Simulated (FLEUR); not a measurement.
# TiSe (P6_3/mmc) in FLEUR: further runs

Runs on TiSe. Level: PBEsol. Tasks: band structure.

Program: FLEUR MaX-R8.1 (later development tree). These are calculated values, not measurements. Logs are shortened: lines on timing, memory, paths and dates and some standing lists are left out, and cuts for length are marked.

### 1 The structure

Symmetry: P6_3/mmc, No. 194, hexagonal system. Conventional cell: a = 3.559 Å, b = 3.559 Å, c = 6.220 Å, α = 90.00°, β = 90.00°, γ = 120.00°. Se (site symmetry -6m2) has 6 Ti at 2.58 Å as nearest neighbours. Ti (site symmetry -3m) has 6 Se at 2.58 Å as nearest neighbours.

### 2 Band structure, PBEsol

Contents of inp.xml:

```xml
<?xml version="1.0" encoding="UTF-8" standalone="no"?>
<fleurInput fleurInputVersion="0.39">
   <comment>
      TiSe                                                                                                
   </comment>
   <calculationSetup>
      <cutoffs Kmax="4.34" Gmax="13.4" GmaxXC="13.4" numbands="0"/>
      <scfLoop itmax="60" minDistance="0.00001" maxIterBroyd="15" imix="Anderson" alpha="0.05" precondParam="0.0" spinf="2.0" sdNocoIR="T"/>
      <coreElectrons ctail="T" frcor="F" kcrel="0" coretail_lmax="0"/>
      <xcFunctional name="PBEs" relativisticCorrections="F"/>
      <magnetism jspins="1"/>
      <soc l_soc="F" theta="0.0" phi="0.0" spav="F"/>
      <expertModes spex="0" secvar="F"/>
      <geometryOptimization l_f="F" forcealpha="1.0" forcemix="BFGS" epsdisp="0.00001" epsforce="0.00001"/>
      <ldaU l_linMix="F" mixParam="0.05" spinf="1.0"/>
   </calculationSetup>
   <cell>
      <bzIntegration valenceElectrons="56.0" mode="hist" fermiSmearingEnergy="0.00183747">
         <kPointListSelection listName="default-1"/>
         <!-- k-points included here -->
         <xi:include xmlns:xi="http://www.w3.org/2001/XInclude" href="kpts.xml"> </xi:include>
      </bzIntegration>
      <!-- symmetry operations included here -->
      <xi:include xmlns:xi="http://www.w3.org/2001/XInclude" href="sym.xml"> </xi:include>
      <bulkLattice scale="1.0">
         <bravaisMatrix>
[... 35 lines left out ...]
         <lo type="SCLO" l="2" n="3" eDeriv="2"/>
         <lo type="SCLO" l="3" n="4" eDeriv="2"/>
      </species>
   </atomSpecies>
   <atomGroups>
      <atomGroup species="Selenium (Se)">
         <relPos label="                   1">-1.000/3.000 1.000/3.000 -1.000/4.000</relPos>
         <relPos label="                   2">1.000/3.000 -1.000/3.000 1.000/4.000</relPos>
         <force calculate="T" relaxXYZ="TTT"/>
      </atomGroup>
      <atomGroup species="Titanium (Ti)">
         <relPos label="                   3">.0000000000 .0000000000 1.000/2.000</relPos>
         <relPos label="                   4">.0000000000 .0000000000 .0000000000</relPos>
         <force calculate="T" relaxXYZ="TTT"/>
      </atomGroup>
   </atomGroups>
   <output dos="F" band="F" slice="F">
      <checks vchk="F" cdinf="F"/>
      <bandDOS minEnergy="-.5*Htr" maxEnergy="0.5*Htr" sigma="0.015" storeEVData="T"/>
      <vacuumDOS vacdos="F" integ="F" star="F" nstars="0" locx1="0.0" locy1="0.0" locx2="0.0" locy2="0.0" nstm="0" tworkf="0.0"/>
      <unfoldingBand unfoldBand="F" supercellX="1" supercellY="1" supercellZ="1"/>
      <plotting iplot="0" polar="F">
         <plot TwoD="T" vec1="  1.0  0.0  0.0" vec2="  0.0  1.0  0.0" vec3="  0.0  0.0  1.0" zero="  0.0  0.0  0.0" file="plot"/>
      </plotting>
      <chargeDensitySlicing numkpt="0" minEigenval="0.0" maxEigenval="0.0" nnne="0" pallst="F"/>
      <specialOutput eonly="F"/>
      <moessbauerParams electricFieldGradient="T" isomerShift="T" coreHyperfine="T" valenceHyperfine="T"/>
      <magneticCircularDichroism mcd="F" energyLo="-10.0" energyUp="0.0"/>
   </output>
  <!-- We include the file relax.xml here to enable relaxations (see documentation) -->
  <xi:include xmlns:xi="http://www.w3.org/2001/XInclude" href="relax.xml"> <xi:fallback/> </xi:include>
</fleurInput>
```

Contents of crystal.txt:

```
TiSe
&input cartesian=F /
3.5590000000  0.0000000000  0.0000000000
-1.7795000000  3.0821844121  0.0000000000
0.0000000000  0.0000000000  6.2200000000
1.8897261246
1.0 1.0 1.0

4
34 0.6666666666  0.3333333332  0.7500000000
34 0.3333333332  0.6666666666  0.2500000000
22 -0.0000000001  -0.0000000001  0.5000000000
22 -0.0000000001  -0.0000000001  0.0000000000

&kpt div1=9 div2=9 div3=5 gamma=T /
```

Contents of inp.xml (bands):

```
<?xml version="1.0" encoding="UTF-8" standalone="no"?>
<fleurInput fleurInputVersion="0.39">
   <comment>
      TiSe                                                                                                
   </comment>
   <calculationSetup>
      <cutoffs Kmax="4.34" Gmax="13.4" GmaxXC="13.4" numbands="0"/>
      <scfLoop itmax="60" minDistance="0.00001" maxIterBroyd="15" imix="Anderson" alpha="0.05" precondParam="0.0" spinf="2.0" sdNocoIR="T"/>
      <coreElectrons ctail="T" frcor="F" kcrel="0" coretail_lmax="0"/>
      <xcFunctional name="PBEs" relativisticCorrections="F"/>
      <magnetism jspins="1"/>
      <soc l_soc="F" theta="0.0" phi="0.0" spav="F"/>
      <expertModes spex="0" secvar="F"/>
      <geometryOptimization l_f="F" forcealpha="1.0" forcemix="BFGS" epsdisp="0.00001" epsforce="0.00001"/>
      <ldaU l_linMix="F" mixParam="0.05" spinf="1.0"/>
   </calculationSetup>
   <cell>
      <bzIntegration valenceElectrons="56.0" mode="hist" fermiSmearingEnergy="0.00183747">
         <kPointListSelection listName="path-1"/>
         <!-- k-points included here -->
         <xi:include xmlns:xi="http://www.w3.org/2001/XInclude" href="kpts.xml"> </xi:include>
      </bzIntegration>
      <!-- symmetry operations included here -->
      <xi:include xmlns:xi="http://www.w3.org/2001/XInclude" href="sym.xml"> </xi:include>
      <bulkLattice scale="1.0">
[... 34 lines left out ...]
         <lo type="SCLO" l="1" n="3" eDeriv="0"/>
         <lo type="SCLO" l="1" n="3" eDeriv="1"/>
         <lo type="SCLO" l="2" n="3" eDeriv="2"/>
         <lo type="SCLO" l="3" n="4" eDeriv="2"/>
      </species>
   </atomSpecies>
   <atomGroups>
      <atomGroup species="Selenium (Se)">
         <relPos label="                   1">-1.000/3.000 1.000/3.000 -1.000/4.000</relPos>
         <relPos label="                   2">1.000/3.000 -1.000/3.000 1.000/4.000</relPos>
         <force calculate="T" relaxXYZ="TTT"/>
      </atomGroup>
      <atomGroup species="Titanium (Ti)">
         <relPos label="                   3">.0000000000 .0000000000 1.000/2.000</relPos>
         <relPos label="                   4">.0000000000 .0000000000 .0000000000</relPos>
         <force calculate="T" relaxXYZ="TTT"/>
      </atomGroup>
   </atomGroups>
   <output dos="F" band="T" slice="F">
      <checks vchk="F" cdinf="F"/>
      <bandDOS minEnergy="-.5*Htr" maxEnergy="0.5*Htr" sigma="0.015" storeEVData="T"/>
      <vacuumDOS vacdos="F" integ="F" star="F" nstars="0" locx1="0.0" locy1="0.0" locx2="0.0" locy2="0.0" nstm="0" tworkf="0.0"/>
      <unfoldingBand unfoldBand="F" supercellX="1" supercellY="1" supercellZ="1"/>
      <plotting iplot="0" polar="F">
         <plot TwoD="T" vec1="  1.0  0.0  0.0" vec2="  0.0  1.0  0.0" vec3="  0.0  0.0  1.0" zero="  0.0  0.0  0.0" file="plot"/>
      </plotting>
      <chargeDensitySlicing numkpt="0" minEigenval="0.0" maxEigenval="0.0" nnne="0" pallst="F"/>
      <specialOutput eonly="F"/>
      <moessbauerParams electricFieldGradient="T" isomerShift="T" coreHyperfine="T" valenceHyperfine="T"/>
      <magneticCircularDichroism mcd="F" energyLo="-10.0" energyUp="0.0"/>
   </output>
  <!-- We include the file relax.xml here to enable relaxations (see documentation) -->
  <xi:include xmlns:xi="http://www.w3.org/2001/XInclude" href="relax.xml"> <xi:fallback/> </xi:include>
</fleurInput>
```

Potentials or basis: all-electron, FLAPW.

The run is started by

```console
$ inpgen -f crystal.txt -profile fastHighL
$ # inp.xml edited to the form shown
$ fleur_MPI
$ fleur_MPI   # second run, on inp.xml (bands)
```

The log of the run:

```text
Welcome to FLEUR        (www.flapw.de)
      MaX-Release 8.1          (www.max-centre.eu)

 ========== k-point set info ==========
 Selected k-point list: default-1
 k-point list type: mesh
 9 x 9 x 5
 Number of k points: 36

 ------------Calculation Setup---------------------------
 Number of MPI-tasks      :            1
 Number of PE/node        :            1
 Number of OMP-threads    :            1
 Most efficient MPI parallelization for:
           1           2           3           4           6           9          12          18          36
 Additional eigenvalue parallelization possible
 Number of basis functions:          793
 Approximate size of matrices (H+S) per k-point:         0.009 GB
 --------------------------------------------------------
 Iteration:     1   Distance:       5.33476690 me/bohr^3
 Iteration:     2   Distance:       4.97986206 me/bohr^3
 Iteration:     3   Distance:       1.83849908 me/bohr^3
 Iteration:     4   Distance:       0.76926430 me/bohr^3
 Iteration:     5   Distance:       0.60653778 me/bohr^3
 Iteration:     6   Distance:       0.19718697 me/bohr^3
 Iteration:     7   Distance:       0.09261433 me/bohr^3
 Iteration:     8   Distance:       0.05343398 me/bohr^3
 Iteration:     9   Distance:       0.00862214 me/bohr^3
 Iteration:    10   Distance:       0.00790900 me/bohr^3
 Iteration:    11   Distance:       0.00080861 me/bohr^3
 Iteration:    12   Distance:       0.00098236 me/bohr^3
 Iteration:    13   Distance:       0.00017863 me/bohr^3
 Iteration:    14   Distance:       0.00002836 me/bohr^3
 Iteration:    15   Distance:       0.00001531 me/bohr^3
 Iteration:    16   Distance:       0.00001426 me/bohr^3
 Iteration:    17   Distance:       0.00000887 me/bohr^3

 ********************************************************************
 Run finished successfully
 Stop message:
   all done
 ********************************************************************
```

Run time: 3 min. Hardware: 1 thread of Arm Neoverse V1, shared host; peak memory 0.08 GiB.

What came out:

* Free energy: -178590.7642 eV
* Band gap along the path: none (metal or under the smearing width)
* Valence electrons inside the program's atomic spheres: Se 14.26; Ti 10.14 (radii Se 2.26, Ti 2.26 bohr)

Levels at the corners of the path, in eV from the Fermi level:
```
point  band 26  band 27  band 28  band 29  band 30  band 31
    Γ    -1.66    -1.66    -0.46    -0.46    -0.43    -0.43
    M    -3.38    -2.06    -0.30     0.68     1.10     1.29
    K    -4.52     0.14     0.35     0.35     0.51     0.51
    Γ    -1.66    -1.66    -0.46    -0.46    -0.43    -0.43
    A    -3.40     0.10     0.10     0.10     0.10     0.12
    L    -4.00    -1.06    -1.06     1.23     1.23     1.44
    H    -4.67    -0.30    -0.30     0.79     0.79     1.46
    A    -3.40     0.10     0.10     0.10     0.10     0.12
    L    -4.00    -1.06    -1.06     1.23     1.23     1.44
    M    -3.38    -2.06    -0.30     0.68     1.10     1.29
    K    -4.52     0.14     0.35     0.35     0.51     0.51
    H    -4.67    -0.30    -0.30     0.79     0.79     1.46
```

Core levels (eV from the Fermi level):
| atom | levels |
| --- | --- |
| 1 Se | 1s1/2 -12486.9, 2s1/2 -1600.9, 2p1/2 -1436.1, 2p3/2 -1394.4, 3s1/2 -208.8, 3p1/2 -152.4, 3p3/2 -146.6 |
| 2 Se | 1s1/2 -12486.9, 2s1/2 -1600.9, 2p1/2 -1436.1, 2p3/2 -1394.4, 3s1/2 -208.8, 3p1/2 -152.4, 3p3/2 -146.6 |
| 3 Ti | 1s1/2 -4856.9, 2s1/2 -530.9, 2p1/2 -442.4, 2p3/2 -436.6 |
| 4 Ti | 1s1/2 -4856.9, 2s1/2 -530.9, 2p1/2 -442.4, 2p3/2 -436.6 |

### 3 Band structure, PBEsol, spin-orbit coupling, no magnetisation

Changes to inp.xml since step 2:

```diff
@@ -6,3 +6,3 @@
    <calculationSetup>
-      <cutoffs Kmax="4.34" Gmax="13.4" GmaxXC="13.4" numbands="0"/>
+      <cutoffs Kmax="4.34" Gmax="13.4" GmaxXC="13.4" numbands="200"/>
       <scfLoop itmax="60" minDistance="0.00001" maxIterBroyd="15" imix="Anderson" alpha="0.05" precondParam="0.0" spinf="2.0" sdNocoIR="T"/>
@@ -11,3 +11,3 @@
       <magnetism jspins="1"/>
-      <soc l_soc="F" theta="0.0" phi="0.0" spav="F"/>
+      <soc l_soc="T" theta="0.0" phi="0.0" spav="F"/>
       <expertModes spex="0" secvar="F"/>
```

Changes to crystal.txt since step 2:

```diff
@@ -14,2 +14,3 @@
 
-&kpt div1=9 div2=9 div3=5 gamma=T /
+&soc 0.0 0.0 /
+&kpt div1=7 div2=7 div3=4 gamma=T /
```

Changes to inp.xml (bands) since step 2:

```diff
@@ -6,3 +6,3 @@
    <calculationSetup>
-      <cutoffs Kmax="4.34" Gmax="13.4" GmaxXC="13.4" numbands="0"/>
+      <cutoffs Kmax="4.34" Gmax="13.4" GmaxXC="13.4" numbands="200"/>
       <scfLoop itmax="60" minDistance="0.00001" maxIterBroyd="15" imix="Anderson" alpha="0.05" precondParam="0.0" spinf="2.0" sdNocoIR="T"/>
@@ -11,3 +11,3 @@
       <magnetism jspins="1"/>
-      <soc l_soc="F" theta="0.0" phi="0.0" spav="F"/>
+      <soc l_soc="T" theta="0.0" phi="0.0" spav="F"/>
       <expertModes spex="0" secvar="F"/>
```

Potentials or basis: all-electron, FLAPW.

The run is started by

```console
$ inpgen -f crystal.txt -profile fastHighL
$ # inp.xml edited to the form shown
$ fleur_MPI
$ fleur_MPI   # second run, on inp.xml (bands)
```

The log of the run:

```text
Welcome to FLEUR        (www.flapw.de)
      MaX-Release 8.1          (www.max-centre.eu)

 ========== k-point set info ==========
 Selected k-point list: default-1
 k-point list type: mesh
 7 x 7 x 4
 Number of k points: 27

 ------------Calculation Setup---------------------------
 Number of MPI-tasks      :            1
 Number of PE/node        :            1
 Number of OMP-threads    :            1
 Most efficient MPI parallelization for:
           1           3           9          27
 Additional eigenvalue parallelization possible
 Number of basis functions:          793
 Approximate size of matrices (H+S) per k-point:         0.009 GB
 --------------------------------------------------------
 Iteration:     1   Distance:       5.29188170 me/bohr^3
 Iteration:     2   Distance:       4.94094674 me/bohr^3
 Iteration:     3   Distance:       1.84963398 me/bohr^3
 Iteration:     4   Distance:       0.73261515 me/bohr^3
 Iteration:     5   Distance:       0.61061317 me/bohr^3
 Iteration:     6   Distance:       0.19832155 me/bohr^3
 Iteration:     7   Distance:       0.10847903 me/bohr^3
 Iteration:     8   Distance:       0.05150796 me/bohr^3
 Iteration:     9   Distance:       0.00880147 me/bohr^3
 Iteration:    10   Distance:       0.00899856 me/bohr^3
 Iteration:    11   Distance:       0.00078937 me/bohr^3
 Iteration:    12   Distance:       0.00057451 me/bohr^3
 Iteration:    13   Distance:       0.00019672 me/bohr^3
 Iteration:    14   Distance:       0.00005024 me/bohr^3
 Iteration:    15   Distance:       0.00001685 me/bohr^3
 Iteration:    16   Distance:       0.00001536 me/bohr^3
 Iteration:    17   Distance:       0.00000801 me/bohr^3

 ********************************************************************
 Run finished successfully
 Stop message:
   all done
 ********************************************************************
```

Wall time 11 min (1 thread of Arm Neoverse V1, shared host); peak memory 0.23 GiB.

What came out:

| Item | Value |
| --- | --- |
| Free energy | -178590.8267 eV |
| Band gap along the path | none (metal or under the smearing width) |
| Valence electrons inside the program's atomic spheres | Se 14.26; Ti 10.14 (radii Se 2.26, Ti 2.26 bohr) |

Levels at the corners of the path, in eV from the Fermi level:
| point | band 54 | band 55 | band 56 | band 57 | band 58 | band 59 |
| --- | --- | --- | --- | --- | --- | --- |
| Γ | -1.50 | -0.46 | -0.46 | -0.45 | -0.45 | -0.43 |
| M | -2.05 | -0.29 | -0.29 | 0.69 | 0.69 | 1.11 |
| K | 0.14 | 0.36 | 0.36 | 0.36 | 0.36 | 0.49 |
| Γ | -1.50 | -0.46 | -0.46 | -0.45 | -0.45 | -0.43 |
| A | 0.09 | 0.09 | 0.09 | 0.10 | 0.10 | 0.10 |
| L | -1.05 | -1.05 | -1.05 | 1.23 | 1.23 | 1.23 |
| H | -0.29 | -0.29 | -0.29 | 0.79 | 0.79 | 0.80 |
| A | 0.09 | 0.09 | 0.09 | 0.10 | 0.10 | 0.10 |
| L | -1.05 | -1.05 | -1.05 | 1.23 | 1.23 | 1.23 |
| M | -2.05 | -0.29 | -0.29 | 0.69 | 0.69 | 1.11 |
| K | 0.14 | 0.36 | 0.36 | 0.36 | 0.36 | 0.49 |
| H | -0.29 | -0.29 | -0.29 | 0.79 | 0.79 | 0.80 |

Core levels (eV from the Fermi level):
| atom | levels |
| --- | --- |
| 1 Se | 1s1/2 -12486.9, 2s1/2 -1600.9, 2p1/2 -1436.1, 2p3/2 -1394.4, 3s1/2 -208.8, 3p1/2 -152.4, 3p3/2 -146.6 |
| 2 Se | 1s1/2 -12486.9, 2s1/2 -1600.9, 2p1/2 -1436.1, 2p3/2 -1394.4, 3s1/2 -208.8, 3p1/2 -152.4, 3p3/2 -146.6 |
| 3 Ti | 1s1/2 -4856.9, 2s1/2 -530.9, 2p1/2 -442.4, 2p3/2 -436.6 |
| 4 Ti | 1s1/2 -4856.9, 2s1/2 -530.9, 2p1/2 -442.4, 2p3/2 -436.6 |

Caveat: spin-orbit coupling is added in second variation on a limited number of bands.
